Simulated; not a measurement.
# KBr with a K vacancy — gradients around a point defect

Defect: a K vacancy, cell charge -1, 53 atoms; a supercell of KBr (rock salt type, Fm-3m) built from a COD entry, with the ions relaxed around the defect (PBE).

Space group Fm-3m (No. 225); a = 19.8000 Å.

| site | Wyckoff | site symmetry | x | y | z |
| --- | --- | --- | --- | --- | --- |
| K1 | 48h | m.m2 | 0.1637 | 0.1637 | 0.0000 |
| K4 | 32f | .3m | 0.3335 | 0.1665 | 0.1665 |
| K14 | 24e | 4m.m | 0.5000 | 0.5000 | 0.3338 |
| Br27 | 32f | .3m | 0.1673 | 0.1673 | 0.1673 |
| Br29 | 24e | 4m.m | 0.5000 | 0.5000 | 0.1732 |
| Br31 | 48i | m.m2 | 0.5000 | 0.3327 | 0.3327 |
| Br40 | 4b | m-3m | 0.5000 | 0.5000 | 0.5000 |

One atom of each set is listed; the run and its k-mesh use a cell of 53 atoms with edges of 14.00, 14.00, 14.00 Å.

The vacancy sits at fractional position (0.0000, 0.0000, 0.0000).

Computed with an electronic-structure code: DFT, PBE, plane waves and PAW, scalar-relativistic, 420 eV cutoff, Γ-centred 2×2×2 k-points, Fermi–Dirac smearing 0.01 eV, cell charge -1.

Conventions: |V_zz| ≥ |V_yy| ≥ |V_xx|, η = (V_xx − V_yy)/V_zz, C_Q = eQV_zz/h.

Moments used: Q(79Br) = 308.7 mb; Q(39K) = 60.30 mb.

(1) List the sites by distance from the defect with their parameters.

Results:

(1) The run is not spin-polarised.

```json
{"site": "Br29", "atoms alike": "6", "distance (Å)": "3.43", "V_zz (10²¹ V/m²)": "-3.57", "η": "0.00", "C_Q (MHz)": "-26.6"}
{"site": "K1", "atoms alike": "12", "distance (Å)": "4.58", "V_zz (10²¹ V/m²)": "0.30", "η": "0.77", "C_Q (MHz)": "0.441"}
{"site": "Br27", "atoms alike": "8", "distance (Å)": "5.74", "V_zz (10²¹ V/m²)": "0.085", "η": "0.00", "C_Q (MHz)": "0.638"}
{"site": "K14", "atoms alike": "6", "distance (Å)": "6.61", "V_zz (10²¹ V/m²)": "-0.62", "η": "0.00", "C_Q (MHz)": "-0.904"}
{"site": "Br31", "atoms alike": "12", "distance (Å)": "7.37", "V_zz (10²¹ V/m²)": "-0.57", "η": "0.08", "C_Q (MHz)": "-4.25"}
{"site": "K4", "atoms alike": "8", "distance (Å)": "8.08", "V_zz (10²¹ V/m²)": "0.027", "η": "0.00", "C_Q (MHz)": "0.039"}
{"site": "Br40", "atoms alike": "1", "distance (Å)": "9.90", "V_zz (10²¹ V/m²)": "0.00", "η": "–", "C_Q (MHz)": "0"}
```

In the pure host every site is cubic and has no gradient, so all of these come from the defect and its images; values under about 0.05 can also be noise of the relaxation.

The defect repeats with the cell of 53 atoms, so it feels its images. Br31, K4 and Br40 lie about as near to a second image as to the first, so V_zz and η there (zeros too) aren't those beside a lone defect. A uniform background compensates the cell's charge.

The relaxation (3 steps) took 64 s of wall time (4.1 min of CPU time) and 7.2 GiB at its peak, on 4 threads of Intel Xeon Platinum 8375C CPU @ 2.90GHz (Ice Lake) (x86_64; 32 cores open to the job, memory cap 8.0 GiB, no GPU), a shared host with a load of 0.3 a core.
